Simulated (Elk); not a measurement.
# SnSe2: other settings in Elk

How much does the result for SnSe2 hang on the settings? Changed: nrmtscf 1, autolinengy True. Methods of the runs shown: Elk.

Computed with Elk 11.2.3 with local patches (DFT, LDA (Perdew-Wang), all-electron APW+lo, Dirac cores, scalar-relativistic bands, unless a step's input says otherwise).

### 1 Starting point

The structure is trigonal, space group P-3m1 (No. 164). Conventional cell: a = 3.811 Å, b = 3.811 Å, c = 6.136 Å, α = 90.00°, β = 90.00°, γ = 120.00°. Around Sn (site symmetry -3m) lie 6 Se at 2.68 Å. Se (site symmetry 3m) has 3 Sn at 2.68 Å as nearest neighbours.

Coordinates:

```xyz
3
Lattice="3.8110 0.0000 0.0000 -1.9055 3.3004 0.0000 0.0000 0.0000 6.1360" Properties=species:S:1:pos:R:3 pbc="T T T"
Sn    0.0000    0.0000    0.0000
Se    0.0000    2.2003    1.5279
Se    1.9055    1.1001    4.6081
```

Elk's input and logs are in atomic units (hartree, bohr).

Atoms are numbered in the order of the input: Sn1, Se2, Se3.

### 2 Reference

Input file elk.in:

```
tasks
  0

xctype
  3

rgkmax
  7.0

gmaxvr
  12.0

lmaxapw
  8

lmaxo
  6

lmaxi
  3

nrmtscf
  1.5

nempty
  5

epspot
  1e-06

epsengy
  1e-05

maxscl
  120

lradstp
  4

swidth
  0.001

sppath
  './'

avec
  7.20174626095 0.00000000000 0.00000000000
  -3.60087313047 6.23689521355 0.00000000000
  0.00000000000 0.00000000000 11.59535950070

atoms
  2
  'Sn.in'
  1
  0.000000000000 0.000000000000 0.000000000000   0.000 0.000 0.000
  'Se.in'
  2
  0.333333333000 0.666666667000 0.249000000000   0.000 0.000 0.000
  0.666666667000 0.333333333000 0.751000000000   0.000 0.000 0.000

ngridk
  6 6 4
```

Elk's species files are used as shipped, but for the radius rmt:

```
Sn.in: 0.282843E-06    2.5000    49.2770    600    : rminsp, rmt, rmaxsp, nrmt
Se.in: 0.342997E-06    2.3000    37.1314    500    : rminsp, rmt, rmaxsp, nrmt
```

The run is started by

```sh
$ OMP_NUM_THREADS=1 elk
```

The last loop of INFO.OUT:

```text
┌──────────────────┐
│ Loop number : 17 │
└──────────────────┘

Energies :
 Fermi                       :     0.16952415156781
 sum of occupied eigenvalues :     -6540.2451781448
 electron kinetic            :      11466.110210722
 core electron kinetic       :      10809.791224465
 Coulomb                     :     -22164.365370959
 Coulomb potential           :     -17569.349060161
 nuclear-nuclear             :     -1097.6154450812
 electron-nuclear            :     -24585.648724123
 Hartree                     :      3518.8987982448
 Madelung                    :     -13379.690840879
 xc potential                :     -437.00632870510
 exchange                    :     -318.76427224521
 correlation                 :     -10.946059180812
 electron entropic           :    -0.61531468325161E-08
 total energy                :     -11027.965491670

Density of states at Fermi energy :   0.4340126050E-03
 (states/Hartree/unit cell)

Estimated indirect band gap :   0.2518664293E-01
 from k-point 1 to k-point 11
Estimated direct band gap   :   0.3199782411E-01
 at k-point 1

Charges :
 core                        :    66.00000000
 valence                     :    52.00000000
 interstitial                :    5.687288678
 muffin-tins (core leakage)
  species : 1 (Sn)
   atom 1                    :    47.90850685     (  0.1228288473E-03)
  species : 2 (Se)
   atom 1                    :    32.20210223     (  0.1141711196E-03)
   atom 2                    :    32.20210223     (  0.1141711196E-03)
 total in muffin-tins        :    112.3127113
 total calculated charge     :    117.9990119
 total charge                :    118.0000000
 error                       :   0.9881189376E-03

┌──────────────────────────────┐
│ Self-consistent loop stopped │
└──────────────────────────────┘

Warning : core states of species 1 leak from the muffin-tin :   0.1228288473E-03

Warning : core states of species 2 leak from the muffin-tin :   0.1141711196E-03

Wrote STATE.OUT
```

It took 31 s on 1 thread of Intel Xeon Platinum 8175M at 2.50GHz (Skylake/Cascade Lake), shared host; peak memory 0.07 GiB.

This run gives: gap on the k mesh 0.69 eV.

### 3 With nrmtscf 1, autolinengy True

Edit elk.in of step 2 so:

```diff
@@ -22,3 +22,3 @@
 nrmtscf
-  1.5
+  1
 
@@ -41,2 +41,5 @@
   0.001
+
+autolinengy
+  .true.
```

Species files: radii unchanged.

The run is started by

```sh
$ OMP_NUM_THREADS=1 elk
```

On the terminal:

```text
┌─────────────────────────────────┐
│ Elk code version 11.2.3 started │
└─────────────────────────────────┘

┌──────────────────┐
│ Current task : 0 │
└──────────────────┘

[...]

[...]

┌──────────────────┐
│ Elk code stopped │
└──────────────────┘
```

INFO.OUT:

```text
┌─────────────────────────┐
│ Elk code version 11.2.3 │
└─────────────────────────┘

All units are atomic (Hartree, Bohr, etc.)

┌─────────────────────────────────────────────────┐
│ Ground-state run starting from atomic densities │
└─────────────────────────────────────────────────┘

Lattice vectors :
   7.201746261       0.000000000       0.000000000
  -3.600873130       6.236895214       0.000000000
   0.000000000       0.000000000       11.59535950

Reciprocal lattice vectors :
  0.8724530245      0.5037109886      -0.000000000
   0.000000000       1.007421977       0.000000000
   0.000000000      -0.000000000      0.5418706774

Unit cell volume      :    520.8233915
Brillouin zone volume :   0.4762655009

Muffin-tin inner radius fraction :   0.1000000000E-01

Nuclei treated as point charges

Species : 1 (Sn)
 parameters loaded from : Sn.in
 name : tin
 nuclear charge    :   -50.00000000
 electronic charge :    50.00000000
 atomic mass :    216395.0922
 muffin-tin radius :    2.500000000
 number of radial points in muffin-tin :    597
 inner part over the whole radius :   0.9893177342E-02
 number on inner part of muffin-tin    :    425
 approximate nuclear radius :   0.8828114845E-04
 number of mesh points to nuclear radius :    215
 atomic positions (lattice), magnetic fields (Cartesian) :
  1 :   0.00000000  0.00000000  0.00000000    0.00000000  0.00000000  0.00000000

Species : 2 (Se)
 parameters loaded from : Se.in
 name : selenium
 nuclear charge    :   -34.00000000
 electronic charge :    34.00000000
 atomic mass :    143935.2749
 muffin-tin radius :    2.300000000
 number of radial points in muffin-tin :    497
 inner part over the whole radius :   0.9184999325E-02
 number on inner part of muffin-tin    :    349
 approximate nuclear radius :   0.7785908700E-04
 number of mesh points to nuclear radius :    172
 atomic positions (lattice), magnetic fields (Cartesian) :
  1 :   0.33333333 -0.33333333  0.24900000    0.00000000  0.00000000  0.00000000
  2 :  -0.33333333  0.33333333 -0.24900000    0.00000000  0.00000000  0.00000000

Total number of atoms per unit cell :    3
Total muffin-tin volume :    167.3798678
 ratio of muffin-tin to unit cell volume :   0.3213754807

Spin treatment :
 spin-unpolarised

Number of Bravais lattice symmetries :   24
Number of crystal symmetries         :   12
Crystal has inversion symmetry
Real symmetric eigensolver will be used

k-point grid :      6     6     4
k-point offset :    0.000000000       0.000000000       0.000000000
k-point set is reduced with full crystal symmetry group
Total number of k-points :       24

Muffin-tin radius times maximum |G+k| :    7.000000000
 using average radius
Maximum |G+k| for APW functions       :    2.957746479
Maximum (1/2)|G+k|²                   :    4.374132117
Maximum |G| for potential and density :    12.00000000
Constant for pseudocharge density :    8
 order of it for each species :   15  15
 order of it for pair densities of each species (exact exchange by exxq0 0: 15) :   11   9
Radial integration step length :    4

G-vector grid sizes :     28    28    45
Number of G-vectors :    15243

Maximum angular momentum used for
 APW functions            :    8
 outer part of muffin-tin :    6
 inner part of muffin-tin :    3

Total nuclear charge    :   -118.0000000
Total core charge       :    66.00000000
Total valence charge    :    52.00000000
Total excess charge     :    0.000000000
Total electronic charge :    118.0000000

Effective Wigner radius, rₛ :    1.017591073

Number of empty states         :     15
Total number of valence states :     42
Total number of core states    :     66

Third-order local-orbitals added for an l without core states : T
Total number of local-orbitals :     57

Exchange-correlation functional :      3     0     0
 Perdew-Wang/Ceperley-Alder, Phys. Rev. B 45, 13244 (1992)
 gradient requirement :    0
 local density approximation (LDA)

Smearing type :    3
 Fermi-Dirac
Smearing width :   0.1000000000E-02
Effective electronic temperature (K) :    315.7750248

Mixing type :    3
 Broyden mixing, J. Phys. A: Math. Gen. 17, L317 (1984)

Kohn-Sham potential initialised from atomic data

┌──────────────────────────────┐
│ Self-consistent loop started │
└──────────────────────────────┘

┌─────────────────┐
│ Loop number : 1 │
└─────────────────┘

Energies :
 Fermi                       :     0.58961984133409E-01
 sum of occupied eigenvalues :     -6551.1326524863
 electron kinetic            :      11464.230019249
 core electron kinetic       :      10809.213454174
 Coulomb                     :     -22163.107655761
 Coulomb potential           :     -17570.168522333
 nuclear-nuclear             :     -1097.6154450812
 electron-nuclear            :     -24582.335245605
 Hartree                     :      3516.8430349253
 Madelung                    :     -13378.023394594
 xc potential                :     -445.19414940245
 exchange                    :     -318.73266533115
 correlation                 :     -10.946406868609
 electron entropic           :    -0.15791910811816E-10
 total energy                :     -11028.556708712

Difference between fixed linearisation and Fermi energies (dlefe) :  -0.1201897593

Density of states at Fermi energy :   0.7603489278E-06
 (states/Hartree/unit cell)

Estimated indirect band gap :   0.3784984841E-01
 from k-point 1 to k-point 11
Estimated direct band gap   :   0.4138173656E-01
 at k-point 1

Charges :
 core                        :    66.00000000
 valence                     :    52.00000000
 interstitial                :    5.618252676
 muffin-tins (core leakage)
  species : 1 (Sn)
   atom 1                    :    47.73620589     (  0.1239273768E-03)
  species : 2 (Se)
   atom 1                    :    32.32277072     (  0.1102552788E-03)
   atom 2                    :    32.32277072     (  0.1102552788E-03)
 total in muffin-tins        :    112.3817473
 total calculated charge     :    117.9982921
 total charge                :    118.0000000
 error                       :   0.1707852452E-02

┌─────────────────┐
│ Loop number : 2 │
└─────────────────┘

Energies :
 Fermi                       :     0.59976056371281E-01
 sum of occupied eigenvalues :     -6551.0548879143
 electron kinetic            :      11463.814739459
 core electron kinetic       :      10808.981285094
 Coulomb                     :     -22163.133400725
 Coulomb potential           :     -17570.131305392
 nuclear-nuclear             :     -1097.6154450812
 electron-nuclear            :     -24582.424769437
 Hartree                     :      3516.9068137937
 Madelung                    :     -13378.067748029
 xc potential                :     -444.73832198173
 exchange                    :     -318.73338824570
 correlation                 :     -10.946407322977
 electron entropic           :    -0.17807120146087E-10
 total energy                :     -11028.998456834

Difference between fixed linearisation and Fermi energies (dlefe) :  -0.1202164301

Density of states at Fermi energy :   0.8629358200E-06
 (states/Hartree/unit cell)

Estimated indirect band gap :   0.3758788752E-01
 from k-point 1 to k-point 11
Estimated direct band gap   :   0.4116799998E-01
 at k-point 1

Charges :
 core                        :    66.00000000
 valence                     :    52.00000000
 interstitial                :    5.619105069
 muffin-tins (core leakage)
  species : 1 (Sn)
   atom 1                    :    47.74095943     (  0.1238128106E-03)
  species : 2 (Se)
   atom 1                    :    32.31996775     (  0.1102676421E-03)
   atom 2                    :    32.31996775     (  0.1102676421E-03)
 total in muffin-tins        :    112.3808949
 total calculated charge     :    117.9982887
 total charge                :    118.0000000
 error                       :   0.1711309592E-02

RMS change in Kohn-Sham potential (target) :   0.9400256727E-01 (  0.1000000000E-05)
Absolute change in total energy (target)   :   0.4417481226     (  0.1000000000E-04)

[... loops left out ...]

┌──────────────────┐
│ Loop number : 16 │
└──────────────────┘

Energies :
 Fermi                       :     0.16970986292850
 sum of occupied eigenvalues :     -6540.2003365010
 electron kinetic            :      11466.145177163
 core electron kinetic       :      10809.784827537
 Coulomb                     :     -22164.399393588
 Coulomb potential           :     -17569.337366190
 nuclear-nuclear             :     -1097.6154450812
 electron-nuclear            :     -24585.712694685
 Hartree                     :      3518.9287461775
 Madelung                    :     -13379.730710493
 xc potential                :     -437.00814747404
 exchange                    :     -318.76561271885
 correlation                 :     -10.946089458904
 electron entropic           :    -0.63020017557598E-08
 total energy                :     -11027.965918609

Difference between fixed linearisation and Fermi energies (dlefe) :  -0.1211783256

Density of states at Fermi energy :   0.4455499407E-03
 (states/Hartree/unit cell)

Estimated indirect band gap :   0.2512308486E-01
 from k-point 1 to k-point 11
Estimated direct band gap   :   0.3192924110E-01
 at k-point 1

Charges :
 core                        :    66.00000000
 valence                     :    52.00000000
 interstitial                :    5.690219097
 muffin-tins (core leakage)
  species : 1 (Sn)
   atom 1                    :    47.90632453     (  0.1183977444E-03)
  species : 2 (Se)
   atom 1                    :    32.20172819     (  0.1089653484E-03)
   atom 2                    :    32.20172819     (  0.1089653484E-03)
 total in muffin-tins        :    112.3097809
 total calculated charge     :    117.9982898
 total charge                :    118.0000000
 error                       :   0.1710164678E-02

RMS change in Kohn-Sham potential (target) :   0.6583461614E-08 (  0.1000000000E-05)
Absolute change in total energy (target)   :   0.7048292900E-06 (  0.1000000000E-04)

Convergence targets achieved

┌──────────────────┐
│ Loop number : 17 │
└──────────────────┘

Energies :
 Fermi                       :     0.16970986687641
 sum of occupied eigenvalues :     -6540.2003362590
 electron kinetic            :      11466.145177274
 core electron kinetic       :      10809.784827682
 Coulomb                     :     -22164.399393518
 Coulomb potential           :     -17569.337366201
 nuclear-nuclear             :     -1097.6154450812
 electron-nuclear            :     -24585.712694609
 Hartree                     :      3518.9287461720
 Madelung                    :     -13379.730710418
 xc potential                :     -437.00814733229
 exchange                    :     -318.76561272150
 correlation                 :     -10.946089458951
 electron entropic           :    -0.63020013720297E-08
 total energy                :     -11027.965918431

Difference between fixed linearisation and Fermi energies (dlefe) :  -0.1211783268

Density of states at Fermi energy :   0.4455499155E-03
 (states/Hartree/unit cell)

Estimated indirect band gap :   0.2512308500E-01
 from k-point 1 to k-point 11
Estimated direct band gap   :   0.3192924329E-01
 at k-point 1

Charges :
 core                        :    66.00000000
 valence                     :    52.00000000
 interstitial                :    5.690219116
 muffin-tins (core leakage)
  species : 1 (Sn)
   atom 1                    :    47.90632453     (  0.1183977446E-03)
  species : 2 (Se)
   atom 1                    :    32.20172818     (  0.1089653491E-03)
   atom 2                    :    32.20172818     (  0.1089653491E-03)
 total in muffin-tins        :    112.3097809
 total calculated charge     :    117.9982898
 total charge                :    118.0000000
 error                       :   0.1710164720E-02

┌──────────────────────────────┐
│ Self-consistent loop stopped │
└──────────────────────────────┘

Warning : core states of species 1 leak from the muffin-tin :   0.1183977446E-03

Warning : core states of species 2 leak from the muffin-tin :   0.1089653491E-03

Wrote STATE.OUT
```

Run time: 23 s. Hardware: 1 thread of Intel Xeon Platinum 8175M at 2.50GHz (Skylake/Cascade Lake), shared host; peak memory 0.07 GiB.

This run gives: gap on the k mesh 0.68 eV.

### 4 Side by side

```
            run  total energy (Ha)  gap on the k mesh (eV)  sphere charge Sn1 (e)  sphere charge Se2 (e)
reference (LDA)        -11027.9655                    0.69                 47.909                 32.202
  changed (LDA)        -11027.9659                    0.68                 47.906                 32.202
```

### 5 Outcome

| quantity | value |
| --- | --- |
| change of total energy | -3.9 meV/atom |
| largest change of a sphere charge | 0.002 e |
| gap | 0.69 → 0.68 eV |

The total energy moves by -3.9 meV/atom. Sphere charges move by at most 0.002 e. More than one setting changed, so the shift can have more than one cause.
